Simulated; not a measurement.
A 6-atom cell of WTe2 (P6_3/mmc) from a materials database, relaxed with r2SCAN+rVV10 in a plane-wave code. It is hexagonal, P6_3/mmc (No. 194); a = 3.539 Å, c = 14.205 Å in the conventional setting, 25.68 Å³ an atom. Te has 3 W at 2.72 Å; W has 6 Te at 2.72 Å.

The axes x, y and z are those of this cell:
```
Te W
1.0
     3.53901    0.00000    0.00000
    -1.76951    3.06488    0.00000
     0.00000    0.00000   14.20540
Te W
4 2
Cartesian
  0.0000 2.0433 5.3513
  1.7695 1.0216 8.8541
  1.7695 1.0216 12.4529
  0.0000 2.0433 1.7525
  0.0000 2.0433 10.6535
  1.7695 1.0216 3.5519
```

Unstrained: With PBE the valence top lies at K and the conduction bottom at Γ–K (0.58 of the way from Γ), 0.870 eV higher; the smallest vertical gap, at K, is 0.976 eV. With r2SCAN the valence top lies at K and the conduction bottom at Γ–K (0.58 of the way from Γ), 0.979 eV higher; the smallest vertical gap, at K, is 1.075 eV. With HSE06 the valence top lies at K and the conduction bottom at Γ–K (0.58 of the way from Γ), 1.245 eV higher; the smallest vertical gap, at K, is 1.371 eV. Meshes: PBE 12×12×2, r2SCAN 12×12×2, HSE06 6×6×2. Strains are changes of length per length. After each strain the atoms were relaxed again with r2SCAN+rVV10 within the symmetry that the strain leaves, so tilts or polar shifts that break it weren't tested; points keep the names that they have in the unstrained zone. No spin polarisation and no zero-point or thermal motion.

Q: For epitaxial -2.05 % in the xy plane, how far does the free direction move, and what happens to the gap?

A: The normal strain at zero normal stress is +1.02 %, 0.50 of the in-plane strain with the sign turned. PBE: the gap goes from 0.870 to 0.766 eV (-0.104 eV). r2SCAN: the gap goes from 0.979 to 0.882 eV (-0.097 eV). HSE06: the gap goes from 1.245 to 1.143 eV (-0.102 eV).

Q: Estimate what uniaxial +1.92 % along z, other directions held does to the gap.

A: PBE: the gap goes from 0.870 to 0.905 eV (+0.035 eV). r2SCAN: the gap goes from 0.979 to 1.013 eV (+0.034 eV). HSE06: the gap goes from 1.245 to 1.286 eV (+0.041 eV).

Q: Estimate what isotropic +4.57 % on every length does to the gap.

A: PBE: the gap goes from 0.870 to 0.445 eV (-0.425 eV); the edges go from K → Γ–K (0.58) to Γ → K. r2SCAN: the gap goes from 0.979 to 0.530 eV (-0.449 eV); the edges go from K → Γ–K (0.58) to Γ → K. HSE06: the gap goes from 1.245 to 0.805 eV (-0.440 eV); the edges go from K → Γ–K (0.58) to Γ → K.

No spin-orbit coupling is included; it can move band edges with weight on the heavy atoms by tenths of an eV.

Where an edge lies off the special points, it is a point of the mesh or the k point where a search put PBE's edge or least direct gap, reused for the other functionals, whose own edges may lie a little apart.

The meshes of the hybrids are coarse, so their gaps aren't converged to the digits shown.

Wall-clock times with 6 atoms in the input: PBE single point (4 runs), 5.5 to 7.5 s each; r2SCAN single point (4 runs), 10 to 16 s each; HSE06 single point (4 runs), 2.7 to 4 min each. They ran on 4 threads of Intel Xeon Platinum 8259CL (Skylake/Cascade Lake). Launch command: `dft run input.yaml --threads 4 --pin off --max-ram 4608MiB --backend cpu --events-out ev --progress --plain --runs-dir out`. Each time covers all that its run computed. The hosts were shared, and the program was a development build.
